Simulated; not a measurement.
## GeAs: a sweep of one setting

```xyz
2
Lattice="-1.8575 1.8575 2.9160 1.8575 -1.8575 2.9160 1.8575 1.8575 -2.9160" Properties=species:S:1:pos:R:3 pbc="T T T"
Ge    0.0000    0.0000    0.0000
As    0.0000    0.0000    2.4144
```

Atom numbers follow the list: Ge1, As2.

Conventional cell: a = 3.715 Å, b = 3.715 Å, c = 5.832 Å, α = 90.00°, β = 90.00°, γ = 90.00°. Ge (atom 1) is surrounded by 5 As at 2.41 to 2.67 Å. Around As (atom 2) lie 5 Ge at 2.41 to 2.67 Å.

The geometry is COD entry 1528444, unchecked; take it as a test cell.

Computed with DFT, PBE, all-electron LAPW, scalar-relativistic.

The runs use a Γ-centred 14×14×14 k mesh, Fermi–Dirac smearing of 0.05 eV, basis error target 0.5 meV/atom, no spin polarisation. One setting is then changed at a time.

```json
{"basis error target (meV/atom)": "0.5 (base)", "free energy less the base's (meV/atom)": "0.0", "P (GPa)": "3.61", "force Ge1 z (eV/Å)": "-0.696", "cutoff chosen (eV)": "351"}
{"basis error target (meV/atom)": "3", "free energy less the base's (meV/atom)": "?", "P (GPa)": "3.62", "force Ge1 z (eV/Å)": "-0.696", "cutoff chosen (eV)": "284"}
{"basis error target (meV/atom)": "10", "free energy less the base's (meV/atom)": "3.4", "P (GPa)": "3.65", "force Ge1 z (eV/Å)": "-0.696", "cutoff chosen (eV)": "242"}
{"basis error target (meV/atom)": "30", "free energy less the base's (meV/atom)": "10.8", "P (GPa)": "?", "force Ge1 z (eV/Å)": "-0.695", "cutoff chosen (eV)": "205"}
{"basis error target (meV/atom)": "0.1", "free energy less the base's (meV/atom)": "-0.1", "P (GPa)": "3.60", "force Ge1 z (eV/Å)": "-0.696", "cutoff chosen (eV)": "414"}
```

Question: What belongs in the row "3", column "free energy less the base's (meV/atom)"?

Answer: 0.9.

Question: Give the missing entry: row "30", column "P (GPa)".

Answer: 3.76.

Cost: 5 timed runs behind this (inputs of 2 atoms) needed 66 s to 2.9 min of wall time each (median 94 s), on one thread of AMD EPYC 7R43 (Zen 3) or Arm Neoverse V1. Launch command: `dft run input.yaml --threads 1 --pin off --max-ram 2048MiB --backend cpu --events-out ev --progress --plain --runs-dir out`. The hosts were shared, and the program was a development build.
